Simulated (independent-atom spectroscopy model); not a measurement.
# Neutron scattering length density of Co₂As

Material: Co₂As, density 8.741 g/cm³ (from a DFT-relaxed cell). Computed from tabulated neutron scattering lengths and cross sections; absorption goes as the wavelength, and magnetic scattering is left out.

Wavelength 1.798 Å.

| Quantity | Value |
| --- | --- |
| Scattering length density | 3.16 × 10⁻⁶ Å⁻² |
| Critical q | 0.0126 Å⁻¹ |
| Absorption coefficient | 2.15 cm⁻¹ |
| Incoherent coefficient | 0.264 cm⁻¹ |
| N × coherent cross section (no crystal structure) | 0.191 cm⁻¹ |
| 1/e length, absorption and incoherent | 4.14 mm |
| X-ray scattering length density at Cu Kα (rₑNΣf₁, Henke) | 62.5 × 10⁻⁶ Å⁻² |
